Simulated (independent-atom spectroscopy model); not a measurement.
Simulated ion backscattering from a thin film (Rutherford cross sections with L'Ecuyer screening, mean atomic weights, no energy loss or resonances); ideal resolution, and atoms about as light as the ion give no peak. Conditions: 2 MeV ⁴He ions, scattering angle 170°.

Question: Which composition gives this spectrum?

```tsv
energy (keV)	relative intensity
1635	35.7
1784	100.0
```

In this model the signal per atom, relative to the largest, is 0.357 for the peak at 1635, 1.00 for the peak at 1784.

A. LaSe
B. LaSe₂
C. La₂Se
D. La₃Se

Answer: A. Assignments: 1635 Se, 1784 La. Intensity over signal per atom gives Se 35.7/0.357 ≈ 100, La 100.0/1.00 ≈ 100, in the ratio 1 : 1.
